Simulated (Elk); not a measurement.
Runs of Elk 11.2.3 (patched build) on Bi2Te3 (Tellurobismuthite). Symmetry: R-3m, No. 166, trigonal system. Conventional cell: a = 4.386 Å, b = 4.386 Å, c = 30.497 Å, α = 90.00°, β = 90.00°, γ = 120.00°. Bi (site symmetry 3m) is surrounded by 6 Te at 3.07 to 3.25 Å. Te (site symmetry 3m) is surrounded by 3 Bi at 3.07 Å. Te (site symmetry -3m) has 6 Bi at 3.25 Å as nearest neighbours. 

```csv
level,epspot,tforce,mixtype,beta0,metagga,gap on the mesh (eV),largest force (eV/Å)
PBEsol,1e-06,yes,-,-,-,(b),0.07
TB-mBJ,-,-,1,0.15,yes,0.56,-
PBE,1e-06,yes,-,-,-,(a),-
LDA,1e-06,yes,-,-,-,0.20,0.15
```

Alike in all rows: task band structure; potentials or basis APW+lo; no spin polarisation; cell as given; k mesh 7 × 7 × 7; smearing fermi-dirac 0.05 eV; rgkmax 8.

Estimate the missing entries.

(a) 0.28; (b) 0.23.

Caveats: spin-orbit coupling is left out, which as a rule narrows the gap of such compounds by several tenths of an eV; some core charge leaks from the spheres; forces at this basis size can be off by some per cent (some runs); this is a model potential without an energy functional, so only levels have meaning (some runs).

A k mesh can miss the band edges, and the runs leave out spin-orbit coupling on Bi, Te.

Wall times with 5 atoms in the input: LDA band structure, 72 s; PBE band structure, 78 s; PBEsol band structure, 80 s; TB-mBJ band structure, 19 min. They ran on 8 threads of Intel Xeon 6975P-C (Granite Rapids). Launch command: `OMP_NUM_THREADS=8 elk`. Each time covers all that its run computed. The hosts were shared with other jobs, which can slow a run.
